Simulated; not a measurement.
**Tuning gaps by epitaxial strain**

Plane-wave DFT, PBEsol, scalar-relativistic PAW potentials, cutoff 420 eV, no spin-orbit coupling; no spin polarisation. Equal strain along a and b of the conventional cell, c and the atoms relaxed; gaps sought over the whole zone.

```tsv
crystal	strain: gap (eV)
SiO₂ (P4_32_12)	-3.0 %: 5.673; -1.5 %: 5.625; +0.0 %: 5.573; +1.5 %: 5.520; +3.0 %: 5.467
SnO₂ (P4_2/mnm)	-4.5 %: 1.353; -3.0 %: 1.203; -1.5 %: 1.058; +0.0 %: 0.920; +1.5 %: 0.797; +3.0 %: 0.696; +4.5 %: 0.620
Cu₂O (Pn-3m)	-3.0 %: 0.494; -2.0 %: 0.520; -1.0 %: 0.542; +0.0 %: 0.561; +1.0 %: 0.509; +2.0 %: 0.460; +3.0 %: 0.414
ZnSe (F-43m)	-6.0 %: 1.184; -4.0 %: 1.224; -2.0 %: 1.241; +0.0 %: 1.239; +2.0 %: 1.074; +4.0 %: 0.923; +6.0 %: 0.784
```

Q: What are the slopes on either side of zero strain, and why can they differ?

A: SiO₂ (P4_32_12) -35 and -35; SnO₂ (P4_2/mnm) -92 and -82; Cu₂O (Pn-3m) +19 and -52; ZnSe (F-43m) -1 and -83 meV per % (over the first step on the compressive side, then on the tensile side; a positive slope means the gap grows as the plane is stretched). The slope drops from the first side to the second in Cu₂O (Pn-3m), ZnSe (F-43m). The gap is the smallest distance between any valence top and conduction valley, so its slope drops where another pair takes over. In Cu₂O (Pn-3m), ZnSe (F-43m) the shear part of the strain lowers the cubic symmetry and splits a degenerate band edge or a set of equal valleys, and whichever member moves into the gap sets it on each side of zero. Relaxations kept the strained cell's symmetry, so distortions at large strain weren't sought, and coherent films seldom hold more than 2 to 3 %. Splitting by shear is how strain cuts scattering and transport mass in Si and Ge channels; masses under strain weren't computed. The slope of one pair of band edges is as a rule more reliable than the Kohn–Sham gap, while the strain at which pairs cross shifts with the functional.

Cost: about 42 core-minutes for the runs cited, on Arm Neoverse V1, Intel Xeon Platinum 8488C (Sapphire Rapids), Intel Xeon 6975P-C (Granite Rapids) (shared hosts).